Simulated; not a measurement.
Crystal: LuSi2Rh2.

```
CELL_PARAMETERS angstrom
-2.00250 2.00250 4.91500
2.00250 -2.00250 4.91500
2.00250 2.00250 -4.91500
ATOMIC_POSITIONS crystal
Lu 0.00000 0.00000 0.00000
Rh 0.25000 0.75000 0.50000
Rh 0.75000 0.25000 0.50000
Si 0.63800 0.63800 0.00000
Si 0.36200 0.36200 0.00000
```

- Program: an electronic-structure code
- Task: relaxation of cell and atoms
- Functional: PBE
- Dispersion: D4
- Potentials or basis: built-in PAW
- Cutoff: 420 eV (not typed: the program's choice for these potentials)
- k mesh: 9 × 9 × 9
- Occupations: fermi-dirac, width 0.05 eV
- Spin: no spin polarisation

At the start: volume 15.77 Å³/atom.

Question: Where does the relaxation end?

Answer: It ends after 6 steps and the volume is 15.62 Å³/atom (-0.9 %); space group I4/mmm (No. 139, to 0.05 Å).

Step by step:
| step | energy change (eV) | largest force (eV/Å) | volume (Å³) |
| --- | --- | --- | --- |
| 1 | 0.0000 | 3.4599 | 78.84 |
| 2 | -0.6202 | 0.1818 | 75.39 |
| 3 | -0.6408 | 0.1804 | 80.32 |
| 4 | -0.6769 | 0.0324 | 78.26 |
| 5 | -0.6773 | 0.0017 | 78.10 |
| 6 | -0.6769 | 0.0015 | 78.10 |

Final structure:
```
Lu Rh Si
1.0
    -1.99456    1.99456    4.90793
     1.99456   -1.99456    4.90793
     1.99456    1.99456   -4.90793
Lu Rh Si
1 2 2
Direct
  0.00000 0.00000 0.00000
  0.25000 0.75000 0.50000
  0.75000 0.25000 0.50000
  0.61940 0.61940 0.00000
  0.38060 0.38060 0.00000
```

Caveat: the plane-wave basis is chosen anew once the cell has moved, so the energies of steps on either side of that aren't comparable; pairwise dispersion overbinds metals, which lowers pressure and volume.

Run time: the PBE+D4 cell relaxation behind this (5 atoms in its input) took 29 s (wall time) on 2 threads of Intel Xeon 6975P-C (Granite Rapids), with a peak memory of 0.62 GiB. Launch command: `dft run input.yaml --threads 2 --pin off --max-ram 5632MiB --backend cpu --events-out ev --progress --plain --runs-dir out`. The host was shared, so the time is rough. The program was a development build.
